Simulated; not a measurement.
**RbH: two-dimensional strain map**

Level of theory: DFT PBEsol, scalar-relativistic, plane waves, PAW. Settings: plane waves to 420 eV, k-mesh 8×8×8 (Γ-centred), Gaussian smearing 0.05 eV. No spin polarisation. Energies are free energies at this smearing, counted from the undisturbed cell; pressure is positive in compression.

The undisturbed cell (as given, not relaxed at this level; it stands at -0.6 GPa):

```
Rb H
1.0
     0.00000    3.01850    3.01850
     3.01850    0.00000    3.01850
     3.01850    3.01850    0.00000
Rb H
1 1
Direct
  0.00000 0.00000 0.00000
  0.50000 0.50000 0.50000
```

The cell is strained by p along both x and y and by q along z, fractional coordinates fixed. Points are written (p, q).

Energy above the undisturbed cell in meV/atom (a dash: not computed):

```
 p \ q  -0.050  -0.025  0.000  0.025  0.050
-0.050     7.4     3.6    3.1    4.9    8.6
-0.025     0.3    -2.5   -2.2    0.6    5.1
 0.000     0.5    -1.3    0.0    3.7    9.1
 0.025     6.4     5.6    7.9   12.6   19.0
 0.050    16.6    16.8   20.1   25.8   33.2
```

Pressure in GPa:

```csv
p \ q,-0.050,-0.025,0.000,0.025,0.050
-0.050,1.5,1.1,0.7,0.5,0.2
-0.025,0.7,0.3,0.0,-0.3,-0.5
0.000,0.0,-0.3,-0.6,-0.8,-1.0
0.025,-0.5,-0.8,-1.0,-1.2,-1.4
0.050,-0.8,-1.1,-1.4,-1.6,-1.7
```

Gap on the k-mesh in eV:

```csv
p \ q,-0.050,-0.025,0.000,0.025,0.050
-0.050,2.60,2.62,2.64,2.66,2.67
-0.025,2.65,2.68,2.70,2.71,2.72
0.000,2.69,2.71,2.73,2.74,2.75
0.025,2.71,2.74,2.75,2.76,2.77
0.050,2.73,2.75,2.76,2.77,2.77
```

Time and hardware: 25 of the runs behind this (PBEsol single point; inputs of 2 atoms) took 1.1 to 3.1 s of wall time each (median 1.9 s), on one thread (processor not recorded). The program was a development build.
